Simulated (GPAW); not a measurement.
# AlAs (F-43m) in GPAW: notebook

One crystal, AlAs, is run at these levels: RPBE+D4, optPBE-vdW, LDA; tasks: equation of state, band structure.

Program: GPAW 26.7.0. These are calculated values, not measurements. Logs are shortened: lines on timing, memory, paths and dates and some standing lists are left out, and cuts for length are marked. The log counts tension as positive stress, the text compression.

### 1 The crystal as given

It takes space group F-43m (No. 216, cubic). The conventional cell has a = 5.661 Å, b = 5.661 Å, c = 5.661 Å, α = 90.00°, β = 90.00°, γ = 90.00°. Around As (site symmetry -43m) lie 4 Al at 2.45 Å. Al (site symmetry -43m) is surrounded by 4 As at 2.45 Å.

### 2 Equation of state, RPBE+D4

run.py

```python
from ase.calculators.mixing import SumCalculator
from ase.eos import EquationOfState
from ase.io import Trajectory
from ase.spacegroup import crystal
from ase.units import GPa
from dftd4.ase import DFTD4
from gpaw import GPAW, PW

# As 4c
# Al 4a
atoms = crystal(['As', 'Al'],
                basis=[[0.25, 0.25, 0.25],
                       [0.0, 0.0, 0.0]],
                spacegroup=216, setting=1,  # F-43m
                cellpar=[5.6608, 5.6608, 5.6608, 90.0, 90.0, 90.0],
                primitive_cell=True)

traj = Trajectory('eos.traj', 'w')
volumes, energies = [], []
for x in [0.94, 0.96, 0.98, 1.0, 1.02, 1.04, 1.06]:
    a = atoms.copy()
    a.set_cell(atoms.cell * x**(1 / 3), scale_atoms=True)
    calc = GPAW(mode=PW(600),
                xc='RPBE',
                kpts={'size': (8, 8, 8), 'gamma': True},
                occupations={'name': 'fermi-dirac', 'width': 0.05},
                nbands=11,
                convergence={'density': 1e-05, 'energy': 1e-05},
                maxiter=150,
                txt=f'eos-{x:.2f}.txt')
    a.calc = SumCalculator([calc, DFTD4(method='rpbe')])
    energies.append(a.get_potential_energy())
    volumes.append(a.get_volume())
    p = -a.get_stress()[:3].mean() / GPa
    calc.write(f'eos-{x:.2f}.gpw')
    traj.write(a)
    print(f'{x:.2f} {volumes[-1]:10.4f} A^3 {energies[-1]:14.6f} eV {p:9.3f} GPa', flush=True)

v0, e0, B = EquationOfState(volumes, energies, eos='birchmurnaghan').fit()
print(f'V0 = {v0:.4f} A^3, E0 = {e0:.6f} eV, B0 = {B / GPa:.2f} GPa')
```

Potentials or basis: the program's PAW data sets (release 1.2.1) made for this functional, pw.

Run with:

```console
$ OMP_NUM_THREADS=1 python run.py
```

What it wrote:

```text
__  _  _
 | _ |_)|_||  |
 |__||  | ||/\| - 26.7.0

Input parameters:
  mode=PW(ecut=600.0),
  convergence={'density': 1e-05, 'energy': 1e-05},
  kpts=MonkhorstPack(size=(8, 8, 8), gamma=True),
  maxiter=150,
  nbands=11,
  occupations=Occupations(name='fermi-dirac', width=0.05),
  xc=XC(name='RPBE')

Diagonalizing LCAO Hamiltonian
Converting LCAO to pw mode

           As

       Al

Atoms  # Å, Bohr magnetons
|   | symbol |        x |        y |        z |    initial magnetic moments |
|---|--------|----------|----------|----------|-----------------------------|
| 0 |     As | 1.386310 | 1.386310 | 1.386310 | ( 0.0000,  0.0000,  0.0000) |
| 1 |     Al | 0.000000 | 0.000000 | 0.000000 | ( 0.0000,  0.0000,  0.0000) |

Unit cell  # Å
| periodic |        x |        y |        z |  lengths |    angles |
|----------|----------|----------|----------|----------|-----------|
|      yes | 0.000000 | 2.772621 | 2.772621 | 3.921078 | 60.000000 |
|      yes | 2.772621 | 0.000000 | 2.772621 | 3.921078 | 60.000000 |
|      yes | 2.772621 | 2.772621 | 0.000000 | 3.921078 | 60.000000 |

Number of symmetries: 24
Symmetry operations  # r_c * U_cc + t_c -> r_c
|    | kind |            matrix            |
|----|------|------------------------------|
|  0 |  E   |  1, 0, 0,  0, 1, 0,  0, 0, 1 |
|  1 |  σ   |  1, 0, 0,  0, 0, 1,  0, 1, 0 |
|  2 |  σ   |  1, 0,-1,  0, 1,-1,  0, 0,-1 |
|  3 |  C3  |  1, 0,-1,  0, 0,-1,  0, 1,-1 |
|  4 |  C3  |  1,-1, 0,  0,-1, 1,  0,-1, 0 |
|  5 |  σ   |  1,-1, 0,  0,-1, 0,  0,-1, 1 |
|  6 |  σ   |  0, 1, 0,  1, 0, 0,  0, 0, 1 |
|  7 |  C3  |  0, 1, 0,  0, 0, 1,  1, 0, 0 |
|  8 |  C2  |  0, 1,-1,  1, 0,-1,  0, 0,-1 |
|  9 |  S4  |  0, 1,-1,  0, 0,-1,  1, 0,-1 |
| 10 |  C3  |  0, 0, 1,  1, 0, 0,  0, 1, 0 |
| 11 |  σ   |  0, 0, 1,  0, 1, 0,  1, 0, 0 |
| 12 |  S4  |  0, 0,-1,  1, 0,-1,  0, 1,-1 |
| 13 |  C3  |  0, 0,-1,  0, 1,-1,  1, 0,-1 |
| 14 |  S4  |  0,-1, 1,  1,-1, 0,  0,-1, 0 |
| 15 |  C2  |  0,-1, 1,  0,-1, 0,  1,-1, 0 |
| 16 |  C3  |  0,-1, 0,  1,-1, 0,  0,-1, 1 |
| 17 |  S4  |  0,-1, 0,  0,-1, 1,  1,-1, 0 |
| 18 |  S4  | -1, 1, 0, -1, 0, 1, -1, 0, 0 |
| 19 |  C3  | -1, 1, 0, -1, 0, 0, -1, 0, 1 |
| 20 |  C3  | -1, 0, 1, -1, 1, 0, -1, 0, 0 |
| 21 |  S4  | -1, 0, 1, -1, 0, 0, -1, 1, 0 |
| 22 |  σ   | -1, 0, 0, -1, 1, 0, -1, 0, 1 |
| 23 |  C2  | -1, 0, 0, -1, 0, 1, -1, 1, 0 |

BZ-sampling:
  Number of BZ points: 512
  Number of IBZ points: 29

  Monkhorst-Pack size: [8, 8, 8]
  Monkhorst-Pack shift: [0.0625, 0.0625, 0.0625]

K-points  # in reciprocal-cell coordinates
|     |                                coordinates |     weight |
|-----|--------------------------------------------|------------|
|   0 | (  0.00000000,   0.00000000,   0.00000000) | 0.00195312 |
|   1 | (  0.12500000,   0.12500000,   0.00000000) | 0.01171875 |
|   2 | (  0.12500000,   0.12500000,   0.12500000) | 0.01562500 |
|   3 | (  0.25000000,   0.12500000,   0.12500000) | 0.02343750 |
|   4 | (  0.25000000,   0.25000000,   0.00000000) | 0.01171875 |
|   5 | (  0.25000000,   0.25000000,   0.12500000) | 0.04687500 |
|   6 | (  0.25000000,   0.25000000,   0.25000000) | 0.01562500 |
|   7 | (  0.37500000,   0.25000000,  -0.37500000) | 0.04687500 |
|   8 | (  0.37500000,   0.25000000,   0.12500000) | 0.04687500 |
|   9 | (  0.37500000,   0.25000000,   0.25000000) | 0.04687500 |
| ... |                                            |            |
|  28 | (  0.50000000,   0.50000000,   0.50000000) | 0.00781250 |

Plane wave coefficients: 1436
Cutoff: 600.0 eV

Spin-components: 1 (collinear spins)
Bands:           11
Projectors:      10
Spin-degeneracy: 2
Datatype:        complex128

Parallelization:
  kpt:    1
  domain: 1
  band:   1

Density:
  Valence electrons: 8.0
  Components: 1
  Grid points: [24 24 24]
  Charge: 0.0  # |e|

Potential:
  Grid points: [24 24 24]

species:
  As:
    name:    Arsenic
    Z:       33.0
    valence: 5
    core:    28
    charge:  0.0  # [|e|]
    compensation charges:
      type: gauss
      rc: 0.33  # [Å]
      lmax: 2
    cutoffs:
      filter: 1.87  # [Å]
      core: 2.96  # [Å]
    projectors
    | kind |    occ | energy [eV] | rcut [Å] |
    |------|--------|-------------|----------|
    |   4s |  2.000 |     -14.426 |    1.058 |
    |   4p |  3.000 |      -5.163 |    1.058 |
    |    s |        |      12.785 |    1.058 |
    |    p |        |      22.048 |    1.058 |
    |    d |        |       0.000 |    1.058 |

    Using partial waves for As as LCAO basis

  Al:
    name:    Aluminium
    Z:       13.0
    valence: 3
    core:    10
    charge:  0.0  # [|e|]
    compensation charges:
      type: gauss
      rc: 0.34  # [Å]
      lmax: 2
    cutoffs:
      filter: 1.91  # [Å]
      core: 2.36  # [Å]
    projectors
    | kind |    occ | energy [eV] | rcut [Å] |
    |------|--------|-------------|----------|
    |   3s |  2.000 |      -7.732 |    1.085 |
    |   3p |  1.000 |      -2.717 |    1.085 |
    |    s |        |      19.479 |    1.085 |
    |    p |        |      24.495 |    1.085 |
    |    d |        |       0.000 |    1.085 |

    Using partial waves for Al as LCAO basis

Reference energy: -68115.809256  # eV

eigensolver:
  PPCG
  Converge bands: occupied
  niter=2

density mixing:
  MSR1-Mixer
  Pratt-step length: 0.05
  Maximum mixing coefficient: 0.75
  Old densities: 10
  SVD Regularization: 0.005
  Good broyden scale: 1.0
  Trust region scale: 1.0
  Backstep threshold: 4.0
  History deletion threshold: 6.0
  Fourier metric: weight=20.0, sigma=0.015

occupation numbers:
  Fermi-Dirac:
    width: 0.0500  # eV

poisson solver:
  ecut: 4800.0  # eV

xc functional:
  name: RPBE with 2 nearest neighbor stencil

convergence criteria:
[... 6 lines left out ...]
|iter     | |      energy | eigst |  dens |
|---------|-|-------------|-------|-------|
|iter:   1| |   -8.707759 | -0.43 |       |
|iter:   2| |   -8.687492 | -2.66 | -0.83 |
|iter:   3| |   -8.611789 | -1.97 | -0.85 |
|iter:   4| |   -8.615878 | -3.29 | -1.45 |
|iter:   5| |   -8.616465 | -4.40 | -2.00 |
|iter:   6| |   -8.616487 | -5.97 | -2.78 |
|iter:   7| |   -8.616488c| -7.52c| -3.69 |
|iter:   8| |   -8.616488c| -8.34c| -4.13 |
|iter:   9| |   -8.616488c| -9.06c| -5.33c|

Converged in 9 steps
Energy contributions relative to reference atoms: (reference = -68115.809256)

Energy contributions:
  Kinetic:          26.835488
  Coulomb:         -23.217570
  Zero:             -0.026336
  External:          0.000000
  Xc:              -12.208071
  Entropy:          -0.000000
  Spinorbit:         0.000000
  ----------------------------
  Free energy:      -8.616488
  Extrapolated:     -8.616488

dipole moment: (-12.855480, -12.855480, -12.855480)  # |e|*Ang

Fermi level: 5.667
Eigenvalues  # (at kpt = [0.000, 0.000, 0.000])
| band index |      eig [eV] | occ [0-2] |
|------------|---------------|-----------|
|          0 |        -7.221 |     2.000 |
|          1 |         4.969 |     2.000 |
|          2 |         4.969 |     2.000 |
|          3 |         4.969 |     2.000 |
|          4 |         7.661 |     0.000 |
|          5 |         9.393 |     0.000 |
|          6 |         9.393 |     0.000 |
|          7 |         9.393 |     0.000 |
|          8 |        14.112 |     0.000 |
|          9 |        14.112 |     0.000 |
|         10 |        14.430 |     0.000 |

Gap: 1.383 eV
Transition (v -> c):
  (s=0, k=0, n=3, [0.00, 0.00, 0.00]) -> (s=0, k=24, n=4, [0.50, 0.50, 0.00])
Direct/indirect transitions are different
Direct gap: 2.692 eV
Transition at: (s=0, k=0, n=3, [0.00, 0.00, 0.00])

Stress tensor  # eV/Ang^3
|         x |         y |         z |
|-----------|-----------|-----------|
| -0.064484 | -0.000000 | -0.000000 |
| -0.000000 | -0.064484 |  0.000000 |
| -0.000000 |  0.000000 | -0.064484 |

# Writing to eos-0.94.gpw (mode='')
```

Wall time 27 s (1 thread of AMD EPYC 9R45 (Zen 5), shared host); peak memory 0.25 GiB.

What came out:

```
Equilibrium volume                      : 22.46 Å³/atom
Bulk modulus                            : 75 GPa
Pressure derivative of the bulk modulus : 4.4
```

Energy against volume, from the lowest point:
```
volume (Å³/atom)  energy (meV/atom)
          21.314              14.68
          21.768               4.88
          22.221               0.15
          22.675               0.00
          23.128               3.94
          23.582              11.55
          24.035              22.46
```

[end of part 1 of 3]
